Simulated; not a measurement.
# Point defect: N on a C site in SiC

The calculation used DFT PBE, scalar-relativistic, plane waves, PAW. Run with 420 eV cutoff, 2×2×2 k-mesh, shifted by half a step, Gaussian smearing of 0.01 eV, collinear spin in charge 0 alone.

Host crystal, relaxed:

```
Si C
1.0
     0.00000    2.18986    2.18986
     2.18986    0.00000    2.18986
     2.18986    2.18986    0.00000
Si C
1 1
Direct
  0.75000 0.75000 0.75000
  0.00000 0.00000 0.00000
```

Supercell of 32 atoms, rows in host cell vectors: -1 3 -1; -1 -1 3; 3 -1 -1. Atoms relax at the host's cell from a start displaced at random by 0.06 Å near the defect, so other minima may exist. The cell is small, so energies carry finite-size errors of tenths of an eV. The host's Kohn–Sham gap is 1.37 eV.

Defect: N on a C site, charge 0.

Command:

```bash
dft run input.yaml --threads 4 --pin off --max-ram 8192MiB --backend cpu --events-out ev --progress --plain --runs-dir out
```

The input:

```yaml
crystal:
  lattice:
    - [4.3797259402, -4.3797259402, 4.3797259402]
    - [4.3797259402, 4.3797259402, -4.3797259402]
    - [-4.3797259402, 4.3797259402, 4.3797259402]
  atoms:
    - { symbol: Si, position: [-0.0014645696, 0.5140205038, 0.7443138818], spin: 0.2 }
    - { symbol: Si, position: [0.25, 0.25, 0.75] }
    - { symbol: Si, position: [0.5, 0.0, 0.75] }
    - { symbol: Si, position: [0.75, 0.5, 0.0] }
    - { symbol: Si, position: [0.75, 0.75, 0.75] }
    - { symbol: Si, position: [0.0, 0.25, 0.0] }
    - { symbol: Si, position: [0.25, 0.0, 0.0] }
    - { symbol: Si, position: [0.5, 0.5, 0.25] }
    - { symbol: Si, position: [0.5, 0.75, 0.0] }
    - { symbol: Si, position: [0.7570445309, 0.2517701517, 0.261206616], spin: 0.2 }
    - { symbol: Si, position: [0.0, 0.0, 0.25] }
    - { symbol: Si, position: [0.2450101713, 0.5041985649, 0.4993235906], spin: 0.2 }
    - { symbol: Si, position: [0.25, 0.75, 0.25] }
    - { symbol: Si, position: [0.5, 0.25, 0.5] }
    - { symbol: Si, position: [0.75, 0.0, 0.5] }
    - { symbol: Si, position: [0.0018480815, 0.7525622159, 0.5007729248], spin: 0.2 }
    - { symbol: "N", position: [-0.0050443947, 0.5004329614, 0.5086094716], spin: 0.2 }
    - { symbol: C, position: [0.25, 0.25, 0.5] }
    - { symbol: C, position: [0.5, 0.0, 0.5] }
    - { symbol: C, position: [0.75, 0.5, 0.75] }
    - { symbol: C, position: [0.75, 0.75, 0.5] }
    - { symbol: C, position: [0.0, 0.25, 0.75] }
    - { symbol: C, position: [0.25, 0.0, 0.75] }
    - { symbol: C, position: [0.5, 0.5, 0.0] }
    - { symbol: C, position: [0.5, 0.75, 0.75] }
    - { symbol: C, position: [0.75, 0.25, 0.0] }
    - { symbol: C, position: [0.0, 0.0, 0.0] }
    - { symbol: C, position: [0.25, 0.5, 0.25] }
    - { symbol: C, position: [0.25, 0.75, 0.0] }
    - { symbol: C, position: [0.5, 0.25, 0.25] }
    - { symbol: C, position: [0.75, 0.0, 0.25] }
    - { symbol: C, position: [0.0, 0.75, 0.25] }
  host:
    lattice:
      - [0.0, 2.1898629701, 2.1898629701]
      - [2.1898629701, 0.0, 2.1898629701]
      - [2.1898629701, 2.1898629701, 0.0]
    atoms:
      - { symbol: Si, position: [0.75, 0.75, 0.75] }
      - { symbol: C, position: [0.0, 0.0, 0.0] }
basis:
  ecutwfc: 420
  xc_grid: 2
kpoints:
  mp_grid: { grid: [2, 2, 2], shift: [0.5, 0.5, 0.5] }
hamiltonian:
  xc: pbe
scf:
  occupations: { method: gaussian, width: 0.01 }
output:
  forces: true
  stress: false
  eigenvalues: true
  populations: true
  charged_corrections:
    defect_position: [0.0, 0.5, 0.5]
    epsilon: [[10.3879, 0.0, 0.0], [0.0, 10.3879, 0.0], [0.0, 0.0, 10.3879]]
  write_density: true
  write_potential: true
  elf: true
  volumetric_format: npy
magnetization:
  spin_polarized: true
relax:
  adjacent_minimum: "off"
  f_tol: 0.025
  max_steps: 45
```

From the output:

```
Warning: RAYON_NUM_THREADS=4 ignored (pool sized by the plan → 4); use --threads N
Crystal: 32 atoms, lattice volume = 336.048 Å³
Basis set: ecut = 420 eV, 6603 PW (Γ), exchange–correlation on 108×108×108 points (8 copies of the dense FFT grid, shifted against one another)
Bands: 97, of which v1, the nominal top of the filled ones, is band 65 counted from 1 (64 counted from 0)
Symmetry: 1 space group operations
Space group: P1 (ITA 1), of the structure as read, at distance tolerance 7.0e-5 Å
k-points: 4 of 8 (time reversal used)
relax step   1: F+E_penalty+E_count = -14327.33596385 eV  Δ(F+E_penalty+E_count) = +0.000e0 eV  max|allowed force component| = 2.962e0 eV/Å  Δτ_max = 0.0000 Å
relax step   2: F+E_penalty+E_count = -14327.78416683 eV  Δ(F+E_penalty+E_count) = -4.482e-1 eV  max|allowed force component| = 1.592e0 eV/Å  Δτ_max = 0.0730 Å
relax step   3: F+E_penalty+E_count = -14327.96013576 eV  Δ(F+E_penalty+E_count) = -1.760e-1 eV  max|allowed force component| = 1.233e-2 eV/Å  Δτ_max = 0.0820 Å
relax step   4: F+E_penalty+E_count = -14327.96014057 eV  Δ(F+E_penalty+E_count) = -4.804e-6 eV  max|allowed force component| = 1.274e-2 eV/Å  Δτ_max = 0.0000 Å
SCF converged after 5 iterations
Free energy (F): -14327.960141 eV
E sigma→0 (E₀):  -14327.959176 eV
Fermi energy:    11.337425 eV
```

The relaxation gained 0.62 eV in 4 steps. Time: 2.6 min on 4 threads of AMD EPYC (Zen 3) (shared host), peak memory 1 GiB.